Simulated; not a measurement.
# YSe: frozen-core PAW against all-electron methods

```xyz
2
Lattice="0.0000 2.8784 2.8784 2.8784 0.0000 2.8784 2.8784 2.8784 0.0000" Properties=species:S:1:pos:R:3 pbc="T T T"
Y     2.8784    2.8784    2.8784
Se    0.0000    0.0000    0.0000
```

Atoms are numbered in the order listed.

The conventional cell has a = 5.757 Å, b = 5.757 Å, c = 5.757 Å, α = 90.00°, β = 90.00°, γ = 90.00°. Around Y (atom 1) lie 6 Se at 2.88 Å. Around Se (atom 2) lie 6 Y at 2.88 Å.

The cell is the one relaxed in the Materials Project (mp-2637), not relaxed further here; entries there can be hypothetical.

Spin polarisation is left out, and whether a magnetic state lies lower isn't shown here.

Levels of theory: DFT, PBE, PAW with the program's default frozen-core files, scalar-relativistic; DFT, PBE, all-electron PAW with datasets made for the crystal, scalar-relativistic; DFT, PBE, all-electron LAPW, scalar-relativistic.

For PAW: a Γ-centred 11×11×11 k mesh, Fermi–Dirac smearing of 0.03 eV, cutoff 420 eV, no spin polarisation. The crystal-made all-electron datasets (AE datasets) take a cutoff of 220 eV at this cell. LAPW targets a basis error of 0.5 meV/atom. The runs share mesh, smearing and spin set-up. Plane-wave (PAW) pressures include the program's estimate of the Pulay term.

Stress and pressure are positive in compression.

Levels count from the Fermi level.

```
                      quantity     PAW  AE datasets    LAPW
                pressure (GPa)    0.57         0.56    0.57
highest filled level at W (eV)  -5.039       -5.038  -5.038
  lowest empty level at W (eV)   0.835        0.835   0.835
highest filled level at K (eV)  -0.504       -0.504  -0.504
  lowest empty level at K (eV)   2.571        2.572   2.572
highest filled level at Γ (eV)  -0.176       -0.176  -0.176
```

PAW's pressure differs from the LAPW value by about 0.01 GPa or less.

Time and hardware: 3 timed runs behind this (inputs of 2 atoms) took 17 to 21 s of wall time each, on one thread (processor not recorded). The program was a development build.
